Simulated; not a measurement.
Input of a run:

The input input.yaml:

```yaml
crystal:
  lattice:
    - [2.4836457705, 0.0, 0.0]
    - [-1.2418228853, 2.1509003313, 0.0]
    - [0.0, 0.0, 4.026195]
  atoms:
    - { symbol: Mn, position: [0.3333333333, 0.6666666667, 0.25], spin: 8.0 }
    - { symbol: Mn, position: [0.6666666667, 0.3333333333, 0.75], spin: 8.0 }
hamiltonian:
  xc: pbe
  pseudopotentials: { kind: paw }
magnetization:
  spin_polarized: true
  initial_magnetization: 16.0
  spin_locking: { lock_magnetization: hard }
kpoints:
  mp_grid: { grid: [10, 10, 6] }
scf:
  occupations: { method: fermi_dirac, width: 0.05 }
  lower_state_search: "off"
output:
  forces: true
  stress: true
  eigenvalues: true
  write_density: true
  write_potential: true
  elf: true
  volumetric_format: npy
```

Potentials or basis: built-in PAW.

Command:

```sh
$ dft run input.yaml --threads 2 --pin off --max-ram 5632MiB --backend cpu --events-out ev --progress --plain --runs-dir out
```

(1) Estimate the pressure.

Results:

(1) 450.5 GPa.

Caveat: the pressure on the cell as given is tens of GPa; the pressure holds a Pulay correction of +0.3 GPa for the finite cutoff; the total moment is fixed, so each spin has its own Fermi level; the thresholds are loose for stress.

Timing: the PBE single point behind this (2 atoms in its input) took 2.6 s on 2 threads of Arm Neoverse V2, with a peak memory of 0.31 GiB. The host was shared, so the time is rough. The program was a development build.
